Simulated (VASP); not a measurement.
# CsCl (Pm-3m) in VASP: single point with PBE0

Aim: the single point of CsCl with PBE0.

Everything below comes from runs of VASP 6.6.1. Logs are shortened: lines on timing, memory, paths and dates and some standing lists are left out, and cuts for length are marked.

**1. The cell of the first run**

The structure is cubic, space group Pm-3m (No. 221). The conventional cell has a = 4.123 Å, b = 4.123 Å, c = 4.123 Å, α = 90.00°, β = 90.00°, γ = 90.00°. Cs (site symmetry m-3m) has 8 Cl at 3.57 Å and 6 Cs at 4.12 Å within 4.7 Å. Within 4.7 Å of Cl (site symmetry m-3m) lie 8 Cs at 3.57 Å and 6 Cl at 4.12 Å.

**2. Single point, PBE0**

The input, POSCAR:

```
CsCl
1.0
    4.1230000000      0.0000000000      0.0000000000
    0.0000000000      4.1230000000      0.0000000000
    0.0000000000      0.0000000000      4.1230000000
Cs Cl
1 1
Direct
    0.0000000000      0.0000000000      0.0000000000
    0.5000000000      0.5000000000      0.5000000000
```

The input, INCAR.step1:

```
PREC = Accurate ; ENCUT = 520
EDIFF = 1E-5 ; ISMEAR = 0
SIGMA = 0.01 ; LREAL = False
LASPH = True ; NELM = 60
ALGO = Normal ; ISIF = 2
LWAVE = True ; LCHARG = False
NBANDS = 15 ; GGA = PE
LUSENCCL = False
```

The input, INCAR.step2:

```
PREC = Accurate ; ENCUT = 520
EDIFF = 1E-6 ; ISMEAR = 0
SIGMA = 0.01 ; LREAL = False
LASPH = True ; NELM = 60
ALGO = Normal ; ISIF = 2
LWAVE = False ; LCHARG = False
GGA = PE ; LHFCALC = True
AEXX = 0.25 ; PRECFOCK = Normal
NBANDS = 15 ; ISTART = 1
LUSENCCL = False
```

The input, KPOINTS:

```
Automatic mesh
0
Gamma
  6 6 6
```

Potentials or basis: VASP PAW PBE potentials, release 64 (Cs_sv, Cl).

Command:

```console
$ cat potpaw_PBE.64/Cs_sv/POTCAR potpaw_PBE.64/Cl/POTCAR > POTCAR
$ cp INCAR.step1 INCAR
$ mpirun -np 1 vasp_std > vasp.out
$ cp INCAR.step2 INCAR
$ mpirun -np 1 vasp_std > vasp.out
```

OUTCAR:

```text
PREC = Accurate
   ENCUT = 520
   EDIFF = 1E-6
   ISMEAR = 0
   LREAL = False
   LASPH = True
   NELM = 60
   ISIF = 2
   GGA = PE
   LHFCALC = True
   AEXX = 0.25
   PRECFOCK = Normal
   ISTART = 1

 ion  position               nearest neighbor table
   1  0.000  0.000  0.000-
   2  0.500  0.500  0.500-

  LATTYP: Found a simple cubic cell.
 ALAT       =     4.1230000000

  Lattice vectors:

 A1 = (   4.1230000000,   0.0000000000,   0.0000000000)
 A2 = (   0.0000000000,   4.1230000000,   0.0000000000)
 A3 = (   0.0000000000,   0.0000000000,   4.1230000000)

Analysis of symmetry for initial positions (statically):
=====================================================================
 Subroutine PRICEL returns:
 Original cell was already a primitive cell.

 Routine SETGRP: Setting up the symmetry group for a
 simple cubic supercell.

 Subroutine GETGRP returns: Found 48 space group operations
 (whereof 48 operations were pure point group operations)
 out of a pool of 48 trial point group operations.

The static configuration has the point symmetry O_h .

Analysis of symmetry for dynamics (positions and initial velocities):
=====================================================================
 Subroutine PRICEL returns:
 Original cell was already a primitive cell.

 Routine SETGRP: Setting up the symmetry group for a
 simple cubic supercell.

 Subroutine GETGRP returns: Found 48 space group operations
 (whereof 48 operations were pure point group operations)
 out of a pool of 48 trial point group operations.

The dynamic configuration has the point symmetry O_h .

 Subroutine INISYM returns: Found 48 space group operations
 (whereof 48 operations are pure point group operations),
 and found     1 'primitive' translations

----------------------------------------------------------------------------------------

                                     Primitive cell

  volume of cell :      70.0874

  direct lattice vectors                    reciprocal lattice vectors
     4.123000000  0.000000000  0.000000000     0.242541838  0.000000000  0.000000000
     0.000000000  4.123000000  0.000000000     0.000000000  0.242541838  0.000000000
     0.000000000  0.000000000  4.123000000     0.000000000  0.000000000  0.242541838

  length of vectors
     4.123000000  4.123000000  4.123000000     0.242541838  0.242541838  0.242541838

  position of ions in fractional coordinates (direct lattice)
     0.000000000  0.000000000  0.000000000
     0.500000000  0.500000000  0.500000000

  ion indices of the primitive-cell ions
   primitive index   ion index
                 1           1
                 2           2

----------------------------------------------------------------------------------------

 KPOINTS: Automatic mesh

Automatic generation of k-mesh.
 Grid dimensions read from file:
 generate k-points for:    6    6    6

 Generating k-lattice:

  Cartesian coordinates                     Fractional coordinates (reciprocal lattice)
     0.040423640  0.000000000  0.000000000     0.166666667  0.000000000  0.000000000
     0.000000000  0.040423640  0.000000000     0.000000000  0.166666667  0.000000000
     0.000000000  0.000000000  0.040423640     0.000000000  0.000000000  0.166666667

  Length of vectors
     0.040423640  0.040423640  0.040423640

  Shift w.r.t. Gamma in fractional coordinates (k-lattice)
     0.000000000  0.000000000  0.000000000

 Subroutine IBZKPT returns following result:
 ===========================================

 Found     20 irreducible k-points:

 Following reciprocal coordinates:
            Coordinates               Weight
  0.000000  0.000000  0.000000      1.000000
  0.166667  0.000000  0.000000      6.000000
  0.333333  0.000000  0.000000      6.000000
  0.500000  0.000000  0.000000      3.000000
  0.166667  0.166667  0.000000     12.000000
  0.333333  0.166667  0.000000     24.000000
[... 12 lines left out ...]
  0.500000  0.500000  0.333333      6.000000
  0.500000  0.500000  0.500000      1.000000
   k-points           NKPTS =     20   k-points in BZ     NKDIM =    216   number of bands    NBANDS=     15
   number of dos      NEDOS =    301   number of ions     NIONS =      2
   total plane-waves  NPLWV =  32768
   dimension x,y,z NGX =    32 NGY =   32 NGZ =   32
   dimension x,y,z NGXF=    64 NGYF=   64 NGZF=   64
   ions per type =               1   1
   NGX,Y,Z   is equivalent  to a cutoff of  12.90, 12.90, 12.90 a.u.
   NGXF,Y,Z  is equivalent  to a cutoff of  25.81, 25.81, 25.81 a.u.
 SYSTEM =  unknown system
   PREC   = accura    normal or accurate (medium, high low for compatibility)
   ISTART =      1    job   : 0-new  1-cont  2-samecut
   ICHARG =      0    charge: 1-file 2-atom 10-const
   ISPIN  =      1    spin polarized calculation?
   LNONCOLLINEAR =      F non collinear calculations
   LSORBIT =      F    spin-orbit coupling
   LASPH  =      T    aspherical Exc in radial PAW
   ENCUT  =  520.0 eV  38.22 Ry    6.18 a.u.   7.67  7.67  7.67*2*pi/ulx,y,z
   NELM   =     60;   NELMIN=  2; NELMDL=  0     # of ELM steps
   EDIFF  = 0.1E-05   stopping-criterion for ELM
   LREAL  =      F    real-space projection
   EDIFFG = 0.1E-04   stopping-criterion for IOM
   NSW    =      0    number of steps for IOM
   IBRION =     -1    ionic relax: 0-MD 1-quasi-New 2-CG
   NFREE  =      0    steps in history (QN), initial steepest desc. (CG)
   ISIF   =      2    stress and relaxation
   ISYM   =      3    0-nonsym 1-usesym 2-fastsym
   POTIM  = 0.5000    time-step for ionic-motion
   TEBEG  =    0.0;   TEEND  =   0.0 temperature during run
   PSTRESS=    0.0 pullay stress
   NELECT =      16.0000    total number of electrons
   NUPDOWN=      -1.0000    fix difference up-down
   EMIN   =  10.00;   EMAX   =-10.00  energy-range for DOS
   EFERMI =   0.00;   METHOD = LEGACY
   ISMEAR =     0;   SIGMA  =   0.01  broadening in eV -4-tet -1-fermi 0-gaus
   EFERMI_NEDOS =   21; number of points for ismear=-14 and -15
   IALGO  =     38    algorithm
   IMIX   =      1    mixing-type and parameters
     AMIX     =   0.40;   BMIX     =  1.00
     AMIX_MAG =   1.60;   BMIX_MAG =  1.00
  volume/ion in A,a.u.               =      35.04       236.49
  Fermi-wavevector in a.u.,A,eV,Ry     =   1.000541  1.890748 13.620547  1.001082
  Thomas-Fermi vector in A             =   2.132904
   LORBIT       =      0    0 simple, 1 ext, 2 COOP (PROOUT), +10 PAW based schemes
   GGA     = PE    functional components
   LHFCALC =     T    Hartree Fock is set to
   PRECFOCK=normal    Normal, Fast or Accurate (Low or Medium for compatibility)
   ENCUT4O =  -1.0   cutoff for four orbital integrals eV
   NKREDX  =     1    reduce k-point grid by
   NKREDY  =     1    reduce k-point grid by
   NKREDZ  =     1    reduce k-point grid by
   AEXX    =    0.2500 exact exchange contribution
   HFSCREEN=    0.0000 screening length (either q_TF or 0.3 A-1)
   HFSCREENC=   0.0000 screening length for correlation (either q_TF or 0.3 A-1)
   ENCUTFOCK=  -1.0 apply spherical cutoff to Coloumb kernel
   IVDW    =     0    specifies the selected vdW correction
   LEPSILON=     F    determine dielectric tensor
   LRPA    =     F    only Hartree local field effects (RPA)
 non-spin polarized calculation
 Gauss-broadening in eV      SIGMA  =   0.01
  energy-cutoff  :      520.00
  volume of cell :       70.09
 maximum number of plane-waves:      1924
 NGX is ok and might be reduce to    32
  NGX = 24; NGY = 24; NGZ = 24

 number of electron      16.0000004 magnetization

 Free energy of the ion-electron system (eV)
  ---------------------------------------------------
  ext. energy  EPLUGINS =         0.00000000
  ---------------------------------------------------
  free energy    TOTEN  =        -8.14342821 eV

  energy without entropy =       -8.14342821  energy(sigma->0) =       -8.14342821

 E-fermi :  -1.5351     XC(G=0):  -6.5192

 val. band max:       -1.6702993220   @ k =   0.0000   0.0000   0.0000
 cond. band min:       5.6322164583   @ k =   0.0000   0.0000   0.0000
 fundamental gap:      7.3025157803
 Fermi energy:        -1.5350730175

 k-point     1 :       0.0000    0.0000    0.0000
  band No.  band energies     occupation
      1     -22.2810      2.00000
      2     -15.0390      2.00000
      3      -7.7312      2.00000
      4      -7.7312      2.00000
      5      -7.7312      2.00000
      6      -1.6703      2.00000
      7      -1.6703      2.00000
      8      -1.6703      2.00000
      9       5.6322      0.00000
     10       5.7541      0.00000
     11       5.7541      0.00000
     12      10.7046      0.00000
     13      10.7046      0.00000
     14      10.7046      0.00000
     15      13.8780      0.00000

 k-point     2 :       0.1667    0.0000    0.0000
  band No.  band energies     occupation
      1     -22.2581      2.00000
      2     -15.0493      2.00000
      3      -7.8845      2.00000
      4      -7.6920      2.00000
      5      -7.6920      2.00000
      6      -2.0317      2.00000
      7      -1.7323      2.00000
      8      -1.7323      2.00000
      9       5.9516      0.00000
     10       6.2500      0.00000
     11       6.4650      0.00000
     12      10.4699      0.00000
     13      10.4699      0.00000
     14      10.8751      0.00000
     15      12.3329      0.00000
[... 293 lines left out ...]
      3      -8.3648      2.00000
      4      -8.3648      2.00000
      5      -8.1006      2.00000
      6      -2.6705      2.00000
      7      -2.6705      2.00000
      8      -2.6087      2.00000
      9       8.3587      0.00000
     10       8.8448      0.00000
     11       8.8448      0.00000
     12       9.2441      0.00000
     13      11.4934      0.00000
     14      11.4934      0.00000
     15      13.2681      0.00000

 k-point    20 :       0.5000    0.5000    0.5000
  band No.  band energies     occupation
      1     -22.0369      2.00000
      2     -14.8583      2.00000
      3      -8.2893      2.00000
      4      -8.2893      2.00000
      5      -8.2893      2.00000
      6      -2.8517      2.00000
      7      -2.8517      2.00000
      8      -2.8517      2.00000
      9       9.0732      0.00000
     10       9.0732      0.00000
     11       9.0732      0.00000
     12      11.0470      0.00000
     13      11.0470      0.00000
     14      11.0470      0.00000
     15      13.3335      0.00000

------------------------ aborting loop because EDIFF is reached ----------------------------------------

  FORCE on cell =-STRESS in cart. coord.  units (eV):
  Direction    XX          YY          ZZ          XY          YZ          ZX
  --------------------------------------------------------------------------------------
  -------------------------------------------------------------------------------------
  Total        0.2368699      0.2368699      0.2368699      0.0000000      0.0000000     -0.0000000
  in kB        5.4147749      5.4147749      5.4147749      0.0000000      0.0000000     -0.0000000
  external PRESSURE =       5.4147749 kB  Pullay stress =       0.0000000 kB

 VOLUME and BASIS-vectors are now :
 -----------------------------------------------------------------------------
  energy-cutoff  :      520.00
  volume of cell :       70.09
      direct lattice vectors                 reciprocal lattice vectors
     4.123000000  0.000000000  0.000000000     0.242541838  0.000000000  0.000000000
     0.000000000  4.123000000  0.000000000     0.000000000  0.242541838  0.000000000
     0.000000000  0.000000000  4.123000000     0.000000000  0.000000000  0.242541838

 POSITION                                       TOTAL-FORCE (eV/Angst)
 -----------------------------------------------------------------------------------
      0.00000      0.00000      0.00000         0.000000      0.000000      0.000000
      2.06150      2.06150      2.06150         0.000000      0.000000      0.000000
 -----------------------------------------------------------------------------------
    total drift:                               -0.000000     -0.000000     -0.000000

  FREE ENERGIE OF THE ION-ELECTRON SYSTEM (eV)
  ---------------------------------------------------
  free  energy   TOTEN  =        -8.1434282090 eV

  energy  without entropy=       -8.1434282090  energy(sigma->0) =       -8.14342821
```

It took 45 min on 1 × NVIDIA H100 80GB with 1 thread of Intel Xeon Platinum 8481C at 2.70GHz (Sapphire Rapids), shared host; peak memory 1.2 GiB.

What came out:

```
Free energy            : -8.1434 eV
Pressure               : 0.5 GPa
Band gap on the k mesh : 7.30 eV
```

Levels at points of the mesh, in eV from the valence-band top:
```csv
k point,band 5,band 6,band 7,band 8,band 9,band 10,band 11,band 12
"(0.00, 0.00, 0.00)",-6.06,0.00,0.00,0.00,7.30,7.42,7.42,12.37
"(0.50, 0.00, 0.00)",-5.90,-1.25,-0.26,-0.26,8.53,9.79,11.02,11.36
"(0.50, 0.50, 0.00)",-5.81,-0.46,-0.46,-0.07,8.01,8.09,10.16,10.16
"(0.50, 0.50, 0.50)",-6.62,-1.18,-1.18,-1.18,10.74,10.74,10.74,12.72
```

Caveat: the PAW data sets were made with another functional, which shifts forces and pressure a little; spin-orbit coupling is left out, which moves the levels of the heavy elements.
